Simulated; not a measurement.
The system is SnSeS.

```xyz
3
Lattice="3.7602 0.0000 0.0000 -1.8801 3.2564 0.0000 0.0000 0.0000 6.3640" Properties=species:S:1:pos:R:3 pbc="T T T"
Sn    0.0000    2.1710    0.0487
Se    0.0000    0.0000    4.8221
S     1.8801    1.0855    1.4933
```

The cell comes from a database or a generator and needn't be the stable form of this composition.

* Program: an electronic-structure code
* Task: single point
* Functional: PBE
* Potentials or basis: built-in PAW
* Cutoff: 420 eV (not typed: the program's choice for these potentials)
* k mesh: 8 × 8 × 4
* Occupations: fermi-dirac, width 0.05 eV
* Spin: no spin polarisation

On this cell: pressure 2.0 GPa; largest force 0.260 eV/Å; band gap on the k mesh 1.00 eV, indirect (least direct gap 1.40 eV).

The same run follows on a disturbed copy (atoms moved at random, drawn with an rms of 0.05 Å):

```
CELL_PARAMETERS angstrom
3.76020 0.00000 0.00000
-1.88010 3.25643 0.00000
0.00000 0.00000 6.36403
ATOMIC_POSITIONS crystal
Sn 0.32492 0.64884 0.00500
Se 0.00258 0.00641 0.75804
S 0.65970 0.32784 0.23482
```

Problem. What does the disturbed cell give?

Solution. The energy moves by +5.9 meV/atom; pressure 2.1 GPa; largest force 0.561 eV/Å; band gap on the k mesh 0.94 eV, indirect (least direct gap 1.39 eV).

Forces on the atoms (eV/Å):
```
Sn  -0.062  0.390  0.359
Se   0.001 -0.318 -0.462
S    0.061 -0.072  0.103
```

Stress tensor (GPa, compression positive):
```
1.73 0.00 0.17
0.00 2.28 0.76
0.17 0.76 2.42
```

Caveats: spin-orbit coupling is left out, which moves the levels of the heavy elements; this functional lacks dispersion, which binds the layers, so the pressure and a relaxed spacing across them are unreliable (some runs).

A k mesh can miss the band edges.

Cost: of two timed runs behind this (PBE single point; inputs of 3 atoms), the shorter needed 4.2 s of wall time and the longer 11 s, on 2 threads of Arm Neoverse V1. Launch command: `dft run input.yaml --threads 2 --pin off --max-ram 5120MiB --backend cpu --events-out ev --progress --plain --runs-dir out`. The hosts were shared with other jobs. The program was a development build.
